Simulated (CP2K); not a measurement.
# CoH (Fm-3m) in CP2K: reference runs, part 2 of 2

CP2K 2026.2. The steps go on from the part before.

### 3 Single point, PBE, collinear spin, ferromagnetic start (atoms moved at random, drawn with an rms of 0.05 Å)

The input, coh_scf.inp:

```
&GLOBAL
  PROJECT coh_scf
  RUN_TYPE ENERGY_FORCE
  PRINT_LEVEL LOW
&END GLOBAL
&FORCE_EVAL
  METHOD QS
  STRESS_TENSOR ANALYTICAL
  &DFT
    BASIS_SET_FILE_NAME BASIS_MOLOPT_UZH
    POTENTIAL_FILE_NAME POTENTIAL_UZH
    UKS T
    MULTIPLICITY 3
    &MGRID
      CUTOFF 850
      REL_CUTOFF 60
      NGRIDS 5
    &END MGRID
    &QS
      METHOD GPW
      EPS_DEFAULT 1.0E-10
    &END QS
    &KPOINTS
      SCHEME MONKHORST-PACK 12 12 12
      GAMMA_CENTERED T
      SYMMETRY T
      SYMMETRY_BACKEND SPGLIB
    &END KPOINTS
    &SCF
      SCF_GUESS ATOMIC
      EPS_SCF 1.0E-6
      MAX_SCF 150
      ADDED_MOS 13 15
      CHOLESKY OFF
      EPS_EIGVAL 1.0E-7
      &DIAGONALIZATION ON
        ALGORITHM STANDARD
      &END DIAGONALIZATION
      &MIXING ON
        METHOD BROYDEN_MIXING
        ALPHA 0.2
        BETA 1.5
        NBUFFER 10
      &END MIXING
      &SMEAR ON
        METHOD FERMI_DIRAC
        ELECTRONIC_TEMPERATURE 580.23
      &END SMEAR
    &END SCF
    &XC
      &XC_FUNCTIONAL PBE
      &END XC_FUNCTIONAL
    &END XC
    &PRINT
      &KPOINTS ON
      &END KPOINTS
      &MULLIKEN ON
      &END MULLIKEN
      &MO ON
        ENERGIES T
        OCCUPATION_NUMBERS T
        &EACH
          QS_SCF 0
        &END EACH
        ADD_LAST NUMERIC
      &END MO
      &LOWDIN ON
      &END LOWDIN
      &HIRSHFELD ON
        SHAPE_FUNCTION DENSITY
      &END HIRSHFELD
    &END PRINT
  &END DFT
  &SUBSYS
    &CELL
      A 2.6063414452 0.0000000000 0.0000000000
      B 1.3031707226 2.2571579025 0.0000000000
      C 1.3031707226 0.7523859675 2.1280688787
      PERIODIC XYZ
    &END CELL
    &COORD
      Co  0.0016641490 -0.0333916416 -0.0323977206
      H   2.6369425001 1.5252007188 1.0710613228
    &END COORD
    &KIND Co
      BASIS_SET TZVP-MOLOPT-PBE-GTH-q17
      POTENTIAL GTH-PBE-q17
      MAGNETIZATION 2.0
    &END KIND
    &KIND H
      BASIS_SET TZVP-MOLOPT-PBE-GTH-q1
      POTENTIAL GTH-PBE-q1
    &END KIND
    &PRINT
      &ATOMIC_COORDINATES ON
      &END ATOMIC_COORDINATES
      &CELL ON
      &END CELL
    &END PRINT
  &END SUBSYS
  &PRINT
    &FORCES ON
    &END FORCES
    &STRESS_TENSOR ON
    &END STRESS_TENSOR
  &END PRINT
&END FORCE_EVAL
```

Potentials or basis: POTENTIAL_UZH Co GTH-PBE-q17, H GTH-PBE-q1; TZVP-MOLOPT-PBE-GTH basis.

Launch:

```console
OMP_NUM_THREADS=1 cp2k.psmp -i coh_scf.inp -o coh_scf.out
```

coh_scf.out:

```text

 CP2K| version string:                                       CP2K version 2026.2
 CP2K| Input file name                                               coh_scf.inp

 GLOBAL| Force Environment number                                              1
 GLOBAL| Basis set file name                                    BASIS_MOLOPT_UZH
 GLOBAL| Potential file name                                       POTENTIAL_UZH
 GLOBAL| MM Potential file name                                     MM_POTENTIAL
 GLOBAL| Coordinate file name                                      __STD_INPUT__
 GLOBAL| Method name                                                        CP2K
 GLOBAL| Project name                                                    coh_scf
 GLOBAL| Run type                                                   ENERGY_FORCE
 GLOBAL| FFT library                                                       FFTW3
[... 8 lines left out ...]
 GLOBAL| CPU model name                                                  UNKNOWN

 CELL| Volume [angstrom^3]:                                            12.519268
 CELL| Vector a [angstrom]:       2.606     0.000     0.000   |a| =     2.606341
 CELL| Vector b [angstrom]:       1.303     2.257     0.000   |b| =     2.606341
 CELL| Vector c [angstrom]:       1.303     0.752     2.128   |c| =     2.606341
 CELL| Angle (b,c), alpha [degree]:                                    60.000000
 CELL| Angle (a,c), beta  [degree]:                                    60.000000
 CELL| Angle (a,b), gamma [degree]:                                    60.000000
 CELL| Numerically orthorhombic:                                              NO
 CELL| Periodicity                                                           XYZ

 CELL_REF| Volume [angstrom^3]:                                        12.519268
[... 594 lines left out ...]

 !-----------------------------------------------------------------------------!

 !-----------------------------------------------------------------------------!
                           Hirshfeld Charges

  #Atom  Element  Kind  Ref Charge     Population       Spin moment  Net charge
      1       Co     1      17.000    9.096   7.870            1.225      0.034
      2       H      2       1.000    0.513   0.522           -0.009     -0.034

  Total Charge                                                           -0.000
 !-----------------------------------------------------------------------------!

 LOWDIN POPULATION ANALYSIS

 #  Atom  Element  Kind  Atomic population (alpha,beta) Net charge  Spin moment
       1     Co       1         9.183475     7.938884    -0.122359     1.244591
       2     H        2         0.424805     0.452836     0.122359    -0.028031
 # Total charge and spin        9.608280     8.391720     0.000000     1.216560

 ENERGY| Total FORCE_EVAL ( QS ) energy [hartree]           -145.948101855637901

 FORCES| Atomic forces [hartree/bohr]
 FORCES|   Atom     x               y               z               |f|
 FORCES|      1  9.41498434E-04  1.84866935E-03  1.28856623E-03   2.44221223E-03
 FORCES|      2 -9.27301752E-04 -1.84795647E-03 -1.35114961E-03   2.46990626E-03
 FORCES| Sum     1.41966821E-05  7.12883237E-07 -6.25833860E-05
 FORCES| Total atomic force                                       6.41773651E-05

 STRESS| Analytical stress tensor [bar]
 STRESS|                        x                   y                   z
 STRESS|      x        4.12572506511E+04  -3.57556042892E+02  -1.76089670472E+02
 STRESS|      y       -3.57556042892E+02   4.64804387828E+04   3.57037830046E+03
 STRESS|      z       -1.76089670472E+02   3.57037830046E+03   4.39208483872E+04
 STRESS| 1/3 Trace                                             4.38861792737E+04
 STRESS| Determinant                                           8.36925017403E+13

 STRESS| Eigenvectors and eigenvalues of the analytical stress tensor [bar]
 STRESS|                        1                   2                   3
 STRESS| Eigenvalues   4.12172687812E+04   4.14278166075E+04   4.90134524324E+04
 STRESS|      x           0.950119150095      0.307738207395     -0.050703020932
 STRESS|      y           0.216707041344     -0.534468864933      0.816933957336
 STRESS|      z          -0.224302605544      0.787172298882      0.574498140136
```

Run time: 15 min. Hardware: 1 thread of Arm Neoverse N1, shared host; peak memory 0.57 GiB.

What came out:

```yaml
Free_energy: -3971.4498 eV
Pressure: 4.4 GPa
Largest_force: 0.127 eV/Å
Net_moment: 1.22 μB per cell
Absolute_moment: 1.36 μB per cell
Site_moments: Co +1.26; H -0.05 μB
Mulliken_charges: Co +0.13; H -0.13 e
Hirshfeld_charges: Co +0.03; H -0.03 e
```

Forces on the atoms (eV/Å):
```
Co   0.048  0.095  0.066
H   -0.048 -0.095 -0.069
```

Caveat: Mulliken charges move with the basis; the basis of atomic orbitals isn't converged, which shifts pressures, moduli and gaps.
